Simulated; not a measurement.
C2F6 on the (001) surface of SnSe2, space group P-3m1 (No. 164) (top face towards +c; held atoms: 1, 2, 3, 4), one molecule per 51.1 Å². Starting structure (flat, lowest atom F over a top Se site; the molecule's atoms stand last):

```xyz
20
Lattice="7.6781 0.0000 0.0000 -3.8390 6.6494 0.0000 0.0000 0.0000 23.6107" Properties=species:S:1:pos:R:3 pbc="T T T"
Se    1.9195    1.1082    8.0000
Se    0.0000    4.4330    8.0000
Se    5.7586    1.1082    8.0000
Se    3.8390    4.4330    8.0000
Sn    0.0000    0.0000    9.5940
Sn   -1.9195    3.3247    9.5940
Sn    3.8390    0.0000    9.5940
Sn    1.9195    3.3247    9.5940
Se    0.0000    2.2165   11.1880
Se   -1.9195    5.5412   11.1880
Se    3.8390    2.2165   11.1880
Se    1.9195    5.5412   11.1880
F     1.9195    5.5412   14.0680
C     1.9865    6.2056   15.2793
F     2.1307    5.2794   16.2965
F     0.8134    6.9124   15.4735
C     3.1731    7.1628   15.2793
F     4.3462    6.4560   15.0851
F     3.0290    8.0891   14.2622
F     3.2401    7.8273   16.4907
```

These are results of DFT PBE+D3(BJ), scalar-relativistic, plane waves, PAW, not measurements. Settings: cutoff 420 eV, Γ-centred mesh 3×3×1 on the computed 20-atom cell, Gaussian smearing of 0.05 eV; no spin polarisation. A dipole correction removes the field between periodic images along c.

E_ads is per molecule, from the clean relaxed slab and the free relaxed molecule; negative means bound; no zero-point or thermal terms, forces under 0.04 eV/Å, and the free molecule is spin-polarised where open-shell. Heights count from the highest slab atom.

Task: How strongly does it adsorb?

Result: -0.16 eV.

Task: Does the molecule survive, and how close does it come to the surface?

Result: It stays whole. Its lowest atom lies 2.95 Å over the highest slab atom; shortest contacts F–Se 3.60 Å.

Task: How does the dipole along +c change?

Result: The dipole changes by +0.011 e·Å a cell.

Each end is the local minimum that its start leads to.

Wall times, where recorded: PBE+D3(BJ) cell relaxation (3 atoms), 3.5 s; PBE+D3(BJ) single point (3 runs, 8 to 20 atoms), 8.4 to 40 s each; PBE+D3(BJ) relaxation (5 runs, 8 to 20 atoms), 5.4 s to 15 min each. They ran on 4 threads of various AMD EPYC, Arm Neoverse and Intel Xeon processors. Launch command of the longest: `dft run input.yaml --threads 4 --pin off --max-ram 10240MiB --backend cpu --events-out ev --progress --plain --runs-dir out`. Each time covers all that its run computed. The hosts were shared with other jobs. The program was a development build.
